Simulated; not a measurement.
## YbSi2: the effect of functional

The system is YbSi2.

```xyz
3
Lattice="3.7710 0.0000 0.0000 -1.8855 3.2658 0.0000 0.0000 0.0000 4.0980" Properties=species:S:1:pos:R:3 pbc="T T T"
Yb    0.0000    0.0000    0.0000
Si    1.8855    1.0886    2.0490
Si    0.0000    2.1772    2.0490
```

Alike in all runs:

```yaml
Program: an electronic-structure code
Task: band structure
Potentials_or_basis: all-electron LAPW, scalar-relativistic
Basis_error_allowed: 0.002 eV/atom
k_mesh: 8 × 8 × 7
Occupations: fermi-dirac, width 0.05 eV
Spin: collinear spin, ferromagnetic start
Starting_moments: "[1.0, 0.0, 0.0] μB"
```

One run gave: pressure 7.9 GPa. Which functional did it use?
A. PBEsol
B. r2SCAN
C. LDA

C.

```csv
functional,cutoff,pressure (GPa)
PBEsol,250 eV (chosen from the basis error),11.2
LDA,251 eV (chosen from the basis error),7.9
r2SCAN,250 eV (chosen from the basis error),14.1
```

Caveats: an open f shell can end in a state above the lowest; the starting moments weren't kept.

Wall times with 3 atoms in the input: PBEsol band structure, 21 s; LDA band structure, 23 s; r2SCAN band structure, 31 s. They ran on 4 threads of Arm Neoverse V2. This isn't a like-for-like benchmark. The hosts were shared, so the times are rough. The program was a development build.
